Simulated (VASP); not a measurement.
# V2N (P-31m) in VASP: single point with PBE+D3(BJ)

Aim: the single point of V2N with PBE+D3(BJ).

Program: VASP 6.6.1. These are calculated values, not measurements. Logs are shortened: lines on timing, memory, paths and dates and some standing lists are left out, and cuts for length are marked.

## Step 1: Starting point

Symmetry: P-31m, No. 162, trigonal system. The conventional cell has a = 4.850 Å, b = 4.850 Å, c = 4.491 Å, α = 90.00°, β = 90.00°, γ = 120.00°. V (site symmetry m) has 3 N at 1.97 Å as nearest neighbours. N (site symmetry -3m) is surrounded by 6 V at 1.97 Å. N (site symmetry 32) has 6 V at 1.97 Å as nearest neighbours.

The cell comes from a database or a generator and needn't be the stable form of this composition.

## Step 2: Single point, PBE+D3(BJ)

INCAR

```
SYSTEM = V2N
PREC = Accurate
ENCUT = 520
EDIFF = 1E-6
ISMEAR = 0
SIGMA = 0.1
LREAL = .FALSE.
LASPH = .TRUE.
NELM = 100
ALGO = Fast
ISIF = 2
LWAVE = .FALSE.
LCHARG = .TRUE.
GGA = PE
IVDW = 12
LELF = .TRUE.
LVHAR = .TRUE.
NBANDS = 56
```

KPOINTS

```
Automatic mesh
0
G
  12 12 8
  0 0 0
```

POSCAR

```
V2N
1.0
    4.8499141777      0.0000000029      0.0000000000
   -2.4249570913      4.2001488827      0.0000000000
    0.0000000000      0.0000000000      4.4907659889
V N
6 3
Direct
    0.6638676765      0.0000000000      0.7539424411
    0.6638676765      0.6638676765      0.2460575589
    0.0000000000      0.3361323235      0.2460575589
    0.0000000000      0.6638676765      0.7539424411
    0.3361323235      0.3361323235      0.7539424411
    0.3361323235      0.0000000000      0.2460575589
    0.0000000000      0.0000000000      0.0000000000
    0.3333333333      0.6666666667      0.5000000000
    0.6666666667      0.3333333333      0.5000000000
```

Potentials or basis: VASP PAW PBE potentials, release 64 (V_sv, N).

Started as:

```
$ cat potpaw_PBE.64/V_sv/POTCAR potpaw_PBE.64/N/POTCAR > POTCAR
$ mpirun -np 1 vasp_std > vasp.out
```

OUTCAR:

```text
SYSTEM = V2N
   PREC = Accurate
   ENCUT = 520
   EDIFF = 1E-6
   ISMEAR = 0
   LREAL = .FALSE.
   LASPH = .TRUE.
   NELM = 100
   ISIF = 2
   GGA = PE
   IVDW = 12
 IVDW          = 12

 ion  position               nearest neighbor table
   1  0.664  0.000  0.754-   7 1.97   9 1.97   8 1.97   6 2.72   2 2.75   3 2.75   6 2.78   5 2.79
                             4 2.79   5 2.79   4 2.79   2 2.80   3 2.80   4 2.82   5 2.82
   2  0.664  0.664  0.246-   7 1.97   8 1.97   9 1.97   5 2.72   4 2.75   1 2.75   5 2.78   3 2.79
                             6 2.79   3 2.79   6 2.79   4 2.80   1 2.80   6 2.82   3 2.82
   3  0.000  0.336  0.246-   7 1.97   9 1.97   8 1.97   4 2.72   5 2.75   1 2.75   4 2.78   2 2.79
                             2 2.79   6 2.79   6 2.79   5 2.80   1 2.80   6 2.82   2 2.82
   4  0.000  0.664  0.754-   7 1.97   8 1.97   9 1.97   3 2.72   2 2.75   6 2.75   3 2.78   5 2.79
                             5 2.79   1 2.79   1 2.79   2 2.80   6 2.80   1 2.82   5 2.82
   5  0.336  0.336  0.754-   7 1.97   9 1.97   8 1.97   2 2.72   3 2.75   6 2.75   2 2.78   4 2.79
                             1 2.79   4 2.79   1 2.79   3 2.80   6 2.80   1 2.82   4 2.82
   6  0.336  0.000  0.246-   7 1.97   8 1.97   9 1.97   1 2.72   5 2.75   4 2.75   1 2.78   2 2.79
                             3 2.79   2 2.79   3 2.79   5 2.80   4 2.80   3 2.82   2 2.82
   7  0.000  0.000  0.000-   1 1.97   6 1.97   4 1.97   3 1.97   5 1.97   2 1.97
   8  0.333  0.667  0.500-   4 1.97   6 1.97   3 1.97   1 1.97   2 1.97   5 1.97
   9  0.667  0.333  0.500-   3 1.97   1 1.97   4 1.97   6 1.97   5 1.97   2 1.97

  LATTYP: Found a hexagonal cell.
 ALAT       =     4.8499141777
 C/A-ratio  =     0.9259475167

  Lattice vectors:

 A1 = (   4.8499141777,   0.0000000029,   0.0000000000)
 A2 = (  -2.4249570913,   4.2001488827,   0.0000000000)
 A3 = (   0.0000000000,   0.0000000000,   4.4907659889)

Analysis of symmetry for initial positions (statically):
=====================================================================
 Subroutine PRICEL returns:
 Original cell was already a primitive cell.

 Routine SETGRP: Setting up the symmetry group for a
 hexagonal supercell.

 Subroutine GETGRP returns: Found 12 space group operations
 (whereof 12 operations were pure point group operations)
 out of a pool of 24 trial point group operations.

The static configuration has the point symmetry D_3d.

Analysis of symmetry for dynamics (positions and initial velocities):
=====================================================================
 Subroutine PRICEL returns:
 Original cell was already a primitive cell.

 Routine SETGRP: Setting up the symmetry group for a
 hexagonal supercell.

 Subroutine GETGRP returns: Found 12 space group operations
 (whereof 12 operations were pure point group operations)
 out of a pool of 24 trial point group operations.

The dynamic configuration has the point symmetry D_3d.

 Subroutine INISYM returns: Found 12 space group operations
 (whereof 12 operations are pure point group operations),
 and found     1 'primitive' translations

----------------------------------------------------------------------------------------

                                     Primitive cell

  volume of cell :      91.4785

  direct lattice vectors                    reciprocal lattice vectors
     4.849914178  0.000000003  0.000000000     0.206189216  0.119043399  0.000000000
    -2.424957091  4.200148883  0.000000000    -0.000000000  0.238086798  0.000000000
     0.000000000  0.000000000  4.490765989     0.000000000  0.000000000  0.222679160

  length of vectors
     4.849914178  4.849914178  4.490765989     0.238086798  0.238086798  0.222679160

  position of ions in fractional coordinates (direct lattice)
     0.663867676  0.000000000  0.753942441
     0.663867676  0.663867676  0.246057559
     0.000000000  0.336132324  0.246057559
     0.000000000  0.663867676  0.753942441
     0.336132324  0.336132324  0.753942441
     0.336132324  0.000000000  0.246057559
     0.000000000  0.000000000  0.000000000
     0.333333333  0.666666667  0.500000000
     0.666666667  0.333333333  0.500000000

  ion indices of the primitive-cell ions
   primitive index   ion index
                 1           1
                 2           2
                 3           3
                 4           4
                 5           5
                 6           6
                 7           7
                 8           8
                 9           9

----------------------------------------------------------------------------------------

 KPOINTS: Automatic mesh

Automatic generation of k-mesh.
 Grid dimensions read from file:
 generate k-points for:   12   12    8

 Generating k-lattice:

  Cartesian coordinates                     Fractional coordinates (reciprocal lattice)
     0.017182435  0.009920283  0.000000000     0.083333333 -0.000000000  0.000000000
    -0.000000000  0.019840567  0.000000000     0.000000000  0.083333333  0.000000000
     0.000000000  0.000000000  0.027834895     0.000000000  0.000000000  0.125000000

  Length of vectors
     0.019840567  0.019840567  0.027834895

  Shift w.r.t. Gamma in fractional coordinates (k-lattice)
     0.000000000  0.000000000  0.000000000

 Subroutine IBZKPT returns following result:
 ===========================================

 Found    131 irreducible k-points:

 Following reciprocal coordinates:
            Coordinates               Weight
  0.000000  0.000000  0.000000      1.000000
  0.083333 -0.000000  0.000000      6.000000
  0.166667 -0.000000  0.000000      6.000000
  0.250000  0.000000  0.000000      6.000000
  0.333333 -0.000000  0.000000      6.000000
  0.416667  0.000000  0.000000      6.000000
[... 16 lines left out ...]
  0.250000  0.000000  0.125000     12.000000
  0.333333 -0.000000  0.125000     12.000000
 [... further k-points ...]
   k-points           NKPTS =    131   k-points in BZ     NKDIM =    131   number of bands    NBANDS=     56
   number of dos      NEDOS =    301   number of ions     NIONS =      9
   total plane-waves  NPLWV =  46656
   dimension x,y,z NGX =    36 NGY =   36 NGZ =   36
   dimension x,y,z NGXF=    72 NGYF=   72 NGZF=   72
   ions per type =               6   3
   NGX,Y,Z   is equivalent  to a cutoff of  12.34, 12.34, 13.33 a.u.
   NGXF,Y,Z  is equivalent  to a cutoff of  24.68, 24.68, 26.65 a.u.
 SYSTEM =  V2N
   PREC   = accura    normal or accurate (medium, high low for compatibility)
   ISTART =      0    job   : 0-new  1-cont  2-samecut
   ICHARG =      2    charge: 1-file 2-atom 10-const
   ISPIN  =      1    spin polarized calculation?
   LNONCOLLINEAR =      F non collinear calculations
   LSORBIT =      F    spin-orbit coupling
   LASPH  =      T    aspherical Exc in radial PAW
   ENCUT  =  520.0 eV  38.22 Ry    6.18 a.u.   9.02  9.02  8.35*2*pi/ulx,y,z
   NELM   =    100;   NELMIN=  2; NELMDL= -5     # of ELM steps
   EDIFF  = 0.1E-05   stopping-criterion for ELM
   LREAL  =      F    real-space projection
   EDIFFG = 0.1E-04   stopping-criterion for IOM
   NSW    =      0    number of steps for IOM
   IBRION =     -1    ionic relax: 0-MD 1-quasi-New 2-CG
   NFREE  =      0    steps in history (QN), initial steepest desc. (CG)
   ISIF   =      2    stress and relaxation
   ISYM   =      2    0-nonsym 1-usesym 2-fastsym
   POTIM  = 0.5000    time-step for ionic-motion
   TEBEG  =    0.0;   TEEND  =   0.0 temperature during run
   PSTRESS=    0.0 pullay stress
   NELECT =      93.0000    total number of electrons
   NUPDOWN=      -1.0000    fix difference up-down
   EMIN   =  10.00;   EMAX   =-10.00  energy-range for DOS
   EFERMI =   0.00;   METHOD = LEGACY
   ISMEAR =     0;   SIGMA  =   0.10  broadening in eV -4-tet -1-fermi 0-gaus
   EFERMI_NEDOS =   21; number of points for ismear=-14 and -15
   IALGO  =     68    algorithm
   IMIX   =      4    mixing-type and parameters
     AMIX     =   0.40;   BMIX     =  1.00
     AMIX_MAG =   1.60;   BMIX_MAG =  1.00
  volume/ion in A,a.u.               =      10.16        68.59
  Fermi-wavevector in a.u.,A,eV,Ry     =   1.646125  3.110725 36.868072  2.709727
  Thomas-Fermi vector in A             =   2.735806
   LORBIT       =      0    0 simple, 1 ext, 2 COOP (PROOUT), +10 PAW based schemes
   GGA     = PE    functional components
   LHFCALC =     F    Hartree Fock is set to
   AEXX    =    0.0000 exact exchange contribution
   IVDW    =    12    specifies the selected vdW correction
   LEPSILON=     F    determine dielectric tensor
   LRPA    =     F    only Hartree local field effects (RPA)
 non-spin polarized calculation
 RMM-DIIS sequential band-by-band and
 Gauss-broadening in eV      SIGMA  =   0.10
  energy-cutoff  :      520.00
  volume of cell :       91.48
 maximum number of plane-waves:      2484
   NGX = 17   NGY = 17   NGZ = 17

 number of electron      93.0000015 magnetization

 Free energy of the ion-electron system (eV)
  ---------------------------------------------------
  ext. energy  EPLUGINS =         0.00000000
  ---------------------------------------------------
  free energy    TOTEN  =       -87.72461050 eV

  energy without entropy =      -87.70139140  energy(sigma->0) =      -87.71300095

 E-fermi :  11.1684     XC(G=0): -13.3634

 val. band max:       11.1665377965   @ k =  -0.1667   0.3333   0.1250
 cond. band min:      11.1693427793   @ k =   0.3333   0.2500   0.1250
 fundamental gap:      0.0028049828
 Fermi energy:        11.1683858640

 k-point     1 :       0.0000    0.0000    0.0000
  band No.  band energies     occupation
      1     -53.4726      2.00000
      2     -53.3398      2.00000
      3     -53.3221      2.00000
      4     -53.3221      2.00000
      5     -53.3182      2.00000
      6     -53.3182      2.00000
[... 1405 lines left out ...]
     55      13.0157      0.00000
     56      13.3529      0.00000

 [... further k-points ...]

------------------------ aborting loop because EDIFF is reached ----------------------------------------

 Edisp (eV)   -4.86527

 E8    (eV) :    -2.1265

  FORCE on cell =-STRESS in cart. coord.  units (eV):
  Direction    XX          YY          ZZ          XY          YZ          ZX
  --------------------------------------------------------------------------------------
  -------------------------------------------------------------------------------------
  Total       0.45521     0.45521     0.42179     0.00000    -0.00000     0.00000
  in kB       7.97263     7.97263     7.38726     0.00000    -0.00000     0.00000
  external pressure =        7.78 kB  Pullay stress =        0.00 kB

 VOLUME and BASIS-vectors are now :
 -----------------------------------------------------------------------------
  energy-cutoff  :      520.00
  volume of cell :       91.48
      direct lattice vectors                 reciprocal lattice vectors
     4.849914178  0.000000003  0.000000000     0.206189216  0.119043399  0.000000000
    -2.424957091  4.200148883  0.000000000    -0.000000000  0.238086798  0.000000000
     0.000000000  0.000000000  4.490765989     0.000000000  0.000000000  0.222679160

 POSITION                                       TOTAL-FORCE (eV/Angst)
 -----------------------------------------------------------------------------------
      3.21970      0.00000      3.38578         0.000646      0.000000      0.023268
      1.60985      2.78834      1.10499         0.000323      0.000559     -0.023268
     -0.81511      1.41181      1.10499         0.000323     -0.000559     -0.023268
     -1.60985      2.78834      3.38578        -0.000323      0.000559      0.023268
      0.81511      1.41181      3.38578        -0.000323     -0.000559      0.023268
      1.63021      0.00000      1.10499        -0.000646     -0.000000     -0.023268
      0.00000      0.00000      0.00000        -0.000000      0.000000      0.000000
     -0.00000      2.80010      2.24538        -0.000000      0.000000      0.000000
      2.42496      1.40005      2.24538         0.000000      0.000000     -0.000000
 -----------------------------------------------------------------------------------
    total drift:                                0.000000      0.000000      0.000000

  FREE ENERGIE OF THE ION-ELECTRON SYSTEM (eV)
  ---------------------------------------------------
  free  energy   TOTEN  =       -92.5898842788 eV

  energy  without entropy=      -92.5666651738  energy(sigma->0) =      -92.57827473
```

Wall time 6.2 min (1 thread of Intel Xeon 6975P-C (Granite Rapids), shared host); peak memory 0.56 GiB.

What came out:

```
Free energy                : -92.5899 eV
Pressure                   : 0.8 GPa
Largest force              : 0.023 eV/Å
Band gap on the k mesh     : none (metal or under the smearing width)
Dispersion energy per atom : -0.541 eV
```

Forces on the atoms (eV/Å):
```
V    0.001  0.000  0.023
V    0.000  0.001 -0.023
V    0.000 -0.001 -0.023
V    0.000  0.001  0.023
V    0.000 -0.001  0.023
V   -0.001  0.000 -0.023
N    0.000  0.000  0.000
N    0.000  0.000  0.000
N    0.000  0.000  0.000
```

Levels at points of the mesh, in eV from the Fermi level:
| k point | band 43 | band 44 | band 45 | band 46 | band 47 | band 48 | band 49 | band 50 | band 51 | band 52 |
| --- | --- | --- | --- | --- | --- | --- | --- | --- | --- | --- |
| (0.00, 0.00, 0.00) | -1.37 | -0.60 | -0.38 | -0.38 | -0.27 | -0.27 | 0.16 | 0.16 | 0.21 | 1.51 |
| (0.50, 0.00, 0.00) | -1.42 | -1.42 | -0.96 | 0.32 | 0.37 | 0.46 | 0.50 | 1.06 | 1.27 | 1.32 |
| (0.00, 0.00, 0.50) | -1.38 | -1.38 | -1.05 | -1.05 | -0.58 | 0.47 | 0.61 | 0.61 | 1.23 | 1.23 |
| (0.50, 0.00, 0.50) | -1.57 | -0.81 | -0.74 | -0.38 | 0.07 | 0.10 | 0.15 | 0.50 | 0.51 | 1.42 |

Caveat: the run has no spin polarisation; pairwise dispersion overbinds metals, which lowers pressure and volume. With open d or f shells a metallic result of PBE can be an artefact of self-interaction; +U or a hybrid may open a gap.
